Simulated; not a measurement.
# ScAl: do energies and stresses tell the same story?

Level of theory: DFT PBE, scalar-relativistic, plane waves, PAW.

Plane waves to 420 eV, a k mesh through Γ of 12×12×12 on the computed 2-atom cell and Gaussian smearing (0.10 eV); no spin polarisation.

Relaxed cell: Pm-3m, a = 3.379 Å, b = 3.379 Å, c = 3.379 Å, α = 90.00°, β = 90.00°, γ = 90.00°, 2 atoms in the primitive cell. Whether it is the stable form of this composition wasn't checked.

Energies at zero smearing and pressures from the stress tensor, at volumes with shape and atoms relaxed:
```json
{"V (Å³/atom)": "16.977", "E − E(first) (meV/atom)": "0.00", "P (GPa)": "12.59"}
{"V (Å³/atom)": "17.556", "E − E(first) (meV/atom)": "-38.23", "P (GPa)": "8.69"}
{"V (Å³/atom)": "18.134", "E − E(first) (meV/atom)": "-63.37", "P (GPa)": "5.33"}
{"V (Å³/atom)": "18.713", "E − E(first) (meV/atom)": "-77.17", "P (GPa)": "2.43"}
{"V (Å³/atom)": "19.292", "E − E(first) (meV/atom)": "-81.32", "P (GPa)": "0.00"}
{"V (Å³/atom)": "19.871", "E − E(first) (meV/atom)": "-77.36", "P (GPa)": "-2.12"}
{"V (Å³/atom)": "20.449", "E − E(first) (meV/atom)": "-66.16", "P (GPa)": "-3.97"}
{"V (Å³/atom)": "21.221", "E − E(first) (meV/atom)": "-41.85", "P (GPa)": "-5.97"}
```

**Question.** Check P = −dE/dV between neighbouring volumes, and get the bulk modulus from the pressures alone.

**Answer.** With 1 eV/Å³ = 160.2 GPa:
```json
{"middle V (Å³/atom)": "17.266", "−ΔE/ΔV (GPa)": "10.584", "mean P (GPa)": "10.643"}
{"middle V (Å³/atom)": "17.845", "−ΔE/ΔV (GPa)": "6.959", "mean P (GPa)": "7.011"}
{"middle V (Å³/atom)": "18.424", "−ΔE/ΔV (GPa)": "3.819", "mean P (GPa)": "3.881"}
{"middle V (Å³/atom)": "19.002", "−ΔE/ΔV (GPa)": "1.151", "mean P (GPa)": "1.216"}
{"middle V (Å³/atom)": "19.581", "−ΔE/ΔV (GPa)": "-1.097", "mean P (GPa)": "-1.063"}
{"middle V (Å³/atom)": "20.160", "−ΔE/ΔV (GPa)": "-3.101", "mean P (GPa)": "-3.049"}
{"middle V (Å³/atom)": "20.835", "−ΔE/ΔV (GPa)": "-5.047", "mean P (GPa)": "-4.972"}
```

The two differ by 0.07 GPa at most. The mean of two end pressures misses the average over a step by about ΔV² P″/12, up to 0.05 GPa here; with that taken off 0.04 GPa remains. The stress is the derivative of the free energy, not of the energy at zero smearing, and with free energies 0.02 GPa remains. Around V = 19.292 Å³/atom, the two neighbours give B = −V ΔP/ΔV = 19.292 × 4.56 / 1.158 = 76.0 GPa, against B0 = 76.4 GPa from the Birch–Murnaghan fit of the energies.

Wall time of the runs with 2 atoms in the input, where recorded: PBE single point (8 runs), 2 to 19 s each on one thread of Intel Xeon Platinum 8259CL (Skylake/Cascade Lake); PBE cell relaxation, 4.8 s on 2 threads of AMD EPYC 7R43 (Zen 3). Launch command of the longest: `dft run input.yaml --threads 1 --pin off --max-ram 2560MiB --backend cpu --events-out ev --progress --plain --runs-dir out`. This isn't a like-for-like benchmark. The hosts were shared with other jobs. The program was a development build.
